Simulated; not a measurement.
Input and command of a calculation (plane waves; scalar-relativistic PAW potentials unless the input names others):

```yaml
crystal:
  lattice:
    - [6.1307329385, 0.0, 0.0]
    - [0.0, 6.1307329385, 0.0]
    - [0.0, 0.0, 5.137414562]
  atoms:
    - { symbol: Ta, position: [0.3366377639, 0.1633622361, 0.5] }
    - { symbol: Ta, position: [0.8366377639, 0.3366377639, 0.5] }
    - { symbol: Ta, position: [0.1633622361, 0.3366377639, 0.0] }
    - { symbol: Ta, position: [0.6633622361, 0.1633622361, 0.0] }
    - { symbol: Ta, position: [0.8366377639, 0.6633622361, 0.0] }
    - { symbol: Ta, position: [0.3366377639, 0.8366377639, 0.0] }
    - { symbol: Ta, position: [0.6633622361, 0.8366377639, 0.5] }
    - { symbol: Ta, position: [0.1633622361, 0.6633622361, 0.5] }
    - { symbol: Si, position: [0.0, 0.0, 0.25] }
    - { symbol: Si, position: [0.0, 0.0, 0.75] }
    - { symbol: Si, position: [0.5, 0.5, 0.75] }
    - { symbol: Si, position: [0.5, 0.5, 0.25] }
basis:
  ecutwfc: 420
kpoints:
  mp_grid: { grid: [6, 6, 8] }
hamiltonian:
  xc: pbe
scf:
  occupations: { method: gaussian, width: 0.1 }
  max_iter: 2
output:
  forces: true
  eigenvalues: true
  stress: true
```

```bash
dft run input.yaml --threads 1 --pin off --max-ram 2560MiB --backend cpu --events-out ev --progress --plain --runs-dir out
```

Abridged log:
```
Basis set: ecut = 420 eV, 3805 PW (Γ), exchange–correlation on 90×90×72 points (8 copies of the dense FFT grid, shifted against one another)
Bands: 72, of which v1, the nominal top of the filled ones, is band 60 counted from 1 (59 counted from 0)
Symmetry: 32 space group operations
k-points: 50 of 288
SCF iter   1: F=—  HF=-82007.956095 eV  |F-HF|=—  |Δ(HF+E_count)|=         —  Δρ=3.05e-3  dr2=1.21e-2  ethr=1.77e-3  ⟨swp⟩=6.1  Hψ=34420  notcnv=0
SCF iter   2: F=—  HF=-82007.956288 eV  |F-HF|=—  |Δ(HF+E_count)|=   1.93e-4  Δρ=1.82e-3  dr2=4.23e-3  ethr=1.01e-5  ⟨swp⟩=3.9  Hψ=17445  notcnv=0
```

Task: What is wrong with this input?

Result: The fault is too few SCF iterations (scf.max_iter: not typed → 2, the first being the value of the sound run). Setting it back cures it. The log, from which this was withheld above, says: «Error: did not converge after 2 iterations: dr2 = 4.23e-3 (threshold 1.00e-7), under the density mixer `msr1`, which `scf.mixing.algorithm: auto` chose by the deck's other keys (type `scf.mixing.algorithm: msr1` to keep it); raise `scf.max_iter`, which need not help a stalled SCF, or adjust the mixing (`scf.mixing`) or, under a smearing, its width (`scf.occupations.width` …» The run stopped without converging. A reference run on usual settings, whose relaxation ended at this geometry, converged, and the end of its own relaxation has pressure 2.19 GPa, largest force 0.000 eV/Å, no gap on the mesh (its cell was held, or driven to that pressure on purpose).

It took 33 s on 1 thread of AMD EPYC 7R43 64-Core Processor (Zen 3), on a shared host, peak memory 0.76 GiB.